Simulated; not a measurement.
**CaCl2: the cell at several levels of theory**

The task here is to estimate one member of a computed series from the others.

Code: an electronic-structure code. PAW datasets, plane waves, zero pressure. Calculated at 0 K for a non-magnetic cell.

## Starting point

The symmetry is Pnnm (No. 58, orthorhombic); a = 6.311 Å, b = 6.466 Å, c = 4.179 Å in the conventional setting, 28.42 Å³ an atom. Around Ca lie 6 Cl at 2.75 Å; around Cl lie 3 Ca at 2.75 Å.

As a file:

```
CELL_PARAMETERS angstrom
6.31136 0.00000 0.00000
0.00000 6.46567 0.00000
0.00000 0.00000 4.17879
ATOMIC_POSITIONS crystal
Ca 0.50000 0.50000 0.50000
Ca 0.00000 0.00000 0.00000
Cl 0.78189 0.17534 0.50000
Cl 0.21811 0.82466 0.50000
Cl 0.71811 0.67534 0.00000
Cl 0.28189 0.32466 0.00000
```

The first run:

input.yaml reads:

```yaml
crystal:
  lattice:
    - [6.31136079, 0.0, 0.0]
    - [0.0, 6.46567372, 0.0]
    - [0.0, 0.0, 4.1787938]
  atoms:
    - { symbol: Ca, position: [0.5, 0.5, 0.5] }
    - { symbol: Ca, position: [0.0, 0.0, 0.0] }
    - { symbol: Cl, position: [0.78189359, 0.17534073, 0.5] }
    - { symbol: Cl, position: [0.21810641, 0.82465927, 0.5] }
    - { symbol: Cl, position: [0.71810641, 0.67534073, 0.0] }
    - { symbol: Cl, position: [0.28189359, 0.32465927, 0.0] }
kpoints:
  mp_grid: { grid: [4, 4, 6] }
hamiltonian:
  xc: pbe
scf:
  occupations: { method: fermi_dirac, width: 0.02 }
relax:
  f_tol: 0.005
  cell: {}
```

Command:

```sh
$ dft run input.yaml --threads 2 --pin off --max-ram 18432MiB --backend cpu --events-out ev --progress --plain --runs-dir out
```

Among the steps run: Relaxation with PBE; r2SCAN: cell and atoms; PBEsol: cell and atoms; LDA: cell and atoms.

One table of the session follows, with a row left open; its other results are not shown here.

```
 level  a (Å)  b (Å)  c (Å)  volume (Å³/atom)
   PBE  6.432  6.482  4.195            29.146
r2SCAN  6.246  6.492  4.155            28.079
PBEsol  6.193  6.421  4.124            27.335
   LDA      ?      ?      ?                 ?
```

Estimate the missing values for LDA.

As computed: a (Å): 6.024; b (Å): 6.307; c (Å): 4.047; volume (Å³/atom): 25.626. In the column «a (Å)» it is the lowest.

The volume runs from LDA (least) to PBE (most), a spread of 13.7 %, or 4.4 % in length if all axes shared it alike.

Wall time of the runs with 6 atoms in the input: PBE relaxation, 24 s; LDA relaxation, 31 s; PBEsol relaxation, 39 s; r2SCAN relaxation, 63 s. They ran on 2 threads of AMD EPYC 7R13 (Zen 3). Each time covers all that its run computed. The hosts were shared, and the program was a development build.
